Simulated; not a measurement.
Frozen normal mode in HfS$_{3}$

Computed with DFT PBE+D3(BJ), scalar-relativistic, plane waves, PAW. Settings: plane waves to 420 eV, k-mesh 6×8×4 (Γ-centred), Gaussian smearing 0.05 eV. Spin–orbit coupling is left out, which matters for the heavy elements here. No spin polarisation. Energies are free energies at this smearing, counted from the undisturbed cell; pressure is positive in compression.

The undisturbed cell (relaxed at this level; it needn't be the usual structure):

```yaml
crystal:
  lattice:
    - [5.05473, 0.00000, 0.02462]
    - [0.00000, 3.58012, 0.00000]
    - [-1.14368, 0.00000, 8.82536]
  atoms:
    - { symbol: Hf, position: [0.28384, 0.75000, 0.65642] }
    - { symbol: Hf, position: [0.71616, 0.25000, 0.34358] }
    - { symbol: S, position: [0.88155, 0.75000, 0.16600] }
    - { symbol: S, position: [0.11845, 0.25000, 0.83400] }
    - { symbol: S, position: [0.23788, 0.25000, 0.44535] }
    - { symbol: S, position: [0.76212, 0.75000, 0.55465] }
    - { symbol: S, position: [0.53216, 0.25000, 0.82989] }
    - { symbol: S, position: [0.46784, 0.75000, 0.17011] }
```

A zone-centre mode of this cell is frozen in: each atom moves by x times its row below, so x is the largest displacement.
```
atom ux uy uz
 Hf1   0.687  0.000   0.026
 Hf2  -0.687  0.000  -0.026
  S3  -0.967  0.000  -0.256
  S4   0.967  0.000   0.256
  S5  -0.279  0.000   0.017
  S6   0.279  0.000  -0.017
  S7   0.969  0.000  -0.204
  S8  -0.969  0.000   0.204
```

| x (Å) | ΔE (meV/cell) | force along the mode (eV/Å) | pressure (GPa) | gap on the mesh (eV) |
| --- | --- | --- | --- | --- |
| -0.3000 | 260.5 | 1.74 | 0.5 | 0.82 |
| -0.2250 | 146.6 | ? | ? | 0.92 |
| -0.1500 | 65.2 | 0.87 | 0.2 | 0.98 |
| -0.0750 | 16.3 | 0.43 | 0.1 | 1.01 |
| 0.0000 | 0.0 | 0.00 | 0.0 | 1.03 |
| 0.0750 | 16.1 | ? | 0.0 | ? |
| 0.1500 | 64.5 | -0.86 | 0.0 | 0.99 |
| 0.2250 | ? | ? | 0.0 | 0.93 |
| 0.2625 | 196.8 | -1.49 | 0.0 | 0.89 |
| 0.3000 | 256.7 | -1.70 | 0.1 | 0.85 |

(1) Give the withheld values.

Results:

(1) force along the mode (eV/Å) at x (Å) = -0.2250: 1.30; pressure (GPa) at x (Å) = -0.2250: 0.3; force along the mode (eV/Å) at x (Å) = 0.0750: -0.43; gap on the mesh (eV) at x (Å) = 0.0750: 1.02; ΔE (meV/cell) at x (Å) = 0.2250: 144.8; force along the mode (eV/Å) at x (Å) = 0.2250: -1.28.

Cost: 10 runs of about 5.6 core-minutes in all, on Intel Xeon Platinum 8375C (Ice Lake) (shared hosts).